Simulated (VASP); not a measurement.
Here is a VASP 6.6.1 calculation.

File INCAR:

```
SYSTEM = LuAs
PREC     = Accurate       ! precision mode
ENCUT    = 520            ! plane-wave cutoff, eV
EDIFF    = 1E-7           ! SCF threshold, eV
ISMEAR   = 0              ! smearing method
SIGMA    = 0.05           ! smearing width, eV
LREAL    = .FALSE.        ! projectors in reciprocal space
LASPH    = .TRUE.         ! aspherical terms in the spheres
NELM     = 80             ! most SCF steps
ALGO     = Normal         ! electronic algorithm
ISIF     = 2              ! what is computed and relaxed
LWAVE    = .FALSE.        ! write WAVECAR
LCHARG   = .FALSE.        ! write CHGCAR
GGA      = PE             ! functional
NBANDS   = 22             ! bands
```

Contents of KPOINTS:

```
Automatic mesh
0
G
  6 6 6
  0 0 0
```

POSCAR

```
LuAs
1.0
    0.0000000000      2.8381907470      2.8381907470
    2.8381907470      0.0000000000      2.8381907470
    2.8381907470      2.8381907470      0.0000000000
Lu As
1 1
Direct
    0.5000000000      0.5000000000      0.5000000000
    0.0000000000      0.0000000000      0.0000000000
```

Potentials or basis: VASP PAW PBE potentials, release 64 (Lu, As).

The run is started by

```console
$ cat potpaw_PBE.64/Lu/POTCAR potpaw_PBE.64/As/POTCAR > POTCAR
$ mpirun -np 1 vasp_std > vasp.out
```

(1) What does it give for the pressure?

(2) Predict the band gap on the k mesh.

Results:

(1) 1.4 GPa.

(2) none (metal or under the smearing width).

Run time: the PBE single point behind this (2 atoms in its input) took 11 s of wall time on one MPI rank of Intel Xeon 6975P-C (Granite Rapids). The host was shared with other jobs.
